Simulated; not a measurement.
The system is CrSBr.

```
Br Cr S
1.0
     3.54046    0.00000    0.00000
     0.00000    4.75547    0.00000
     0.00000    0.00000    8.39404
Br Cr S
2 2 2
Direct
  0.50000 0.50000 0.33404
  0.00000 0.00000 0.66596
  0.00000 0.50000 0.12126
  0.50000 0.00000 0.87874
  0.00000 0.00000 0.07050
  0.50000 0.50000 0.92950
```

The cell is a database's computed one.

Program: an electronic-structure code. Alike in all runs: cell as given; smearing fermi-dirac 0.05 eV.

Question: Order these runs on this cell by their band gap on the k mesh, lowest first.
A. level r2SCAN; potentials or basis built-in PAW; spin collinear, ferromagnetic start; k mesh 8 × 6 × 3; cutoff (eV) 500; points for each segment of the path 14
B. level PBEsol; potentials or basis built-in PAW; spin non-collinear, ferromagnetic start, SOC; k mesh 6 × 5 × 3; cutoff (eV) 420; points for each segment of the path 14
C. level PBEsol+U; potentials or basis built-in PAW; spin collinear, ferromagnetic start; U Cr d U = 3 eV; k mesh 8 × 6 × 3; cutoff (eV) 420; hubbard projectors ortho-atomic (the default); double counting fll (the default)
D. level LDA; potentials or basis JTH PAW LDA; spin collinear, ferromagnetic start; k mesh 8 × 6 × 3; cutoff (eV) 1260; points for each segment of the path 14

Answer: D (0.15 eV), B (0.30 eV), C (0.55 eV), A (1.01 eV).

Caveats: the magnetic or orbital state may not be the lowest (some runs); odd divisions of the mesh miss points on the zone boundary, where band edges often lie, so the gap on the mesh can be too wide (some runs); the density of states is complete only up to the lowest level of the last band computed (some runs).

A k mesh can miss the band edges.

Not every run made on this cell is shown here.

Time and hardware: 4 timed runs behind this (inputs of 6 atoms) took 52 s to 5.7 min of wall time each, on 2 threads of various Arm Neoverse and Intel Xeon processors. Of these: r2SCAN band structure, 63 s; LDA band structure, 4.3 min; PBEsol band structure with spin-orbit coupling, 5.7 min. Launch command of the longest: `dft run input.yaml --threads 2 --pin off --max-ram 5632MiB --backend cpu --events-out ev --progress --plain --runs-dir out`. This isn't a like-for-like benchmark. The hosts were shared with other jobs. The program was a development build.
